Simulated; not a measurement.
A run of the program is set up as follows.

File input.yaml:

```yaml
crystal:
  lattice:
    - [4.06113066, 0.0, 0.0]
    - [0.0, 4.06113066, 0.0]
    - [0.0, 0.0, 7.30427839]
  atoms:
    - { symbol: La, position: [0.496628, -0.005795, 0.701925] }
    - { symbol: La, position: [-0.009239, 0.512625, 0.308272] }
    - { symbol: Co, position: [0.50298, 0.500476, -0.005763], spin: 2.0 }
    - { symbol: Co, position: [-0.004051, 0.003094, -0.004369], spin: 2.0 }
    - { symbol: Si, position: [0.504318, -0.007445, 0.148277] }
    - { symbol: Si, position: [-0.005817, 0.516084, 0.846624] }
hamiltonian:
  xc: pbesol
  pseudopotentials: { kind: paw }
magnetization:
  spin_polarized: true
kpoints:
  mp_grid: { grid: [7, 7, 4] }
scf:
  occupations: { method: fermi_dirac, width: 0.05 }
output:
  forces: true
  stress: true
  eigenvalues: true
```

Potentials or basis: built-in PAW.

The run is started by

```bash
$ dft run input.yaml --threads 2 --pin off --max-ram 5632MiB --backend cpu --events-out ev --progress --plain --runs-dir out
```

(1) What does it give for the site moments?

(2) Estimate the absolute moment.

Answers

(1) La -0.02; Co +0.46; Si -0.01 μB.

(2) 1.12 μB per cell.

Time and hardware: the PBEsol single point behind this (6 atoms in its input) needed 3.2 min (wall time) on 2 threads of Arm Neoverse N1, with a peak memory of 0.89 GiB. The host was shared with other jobs. The program was a development build.
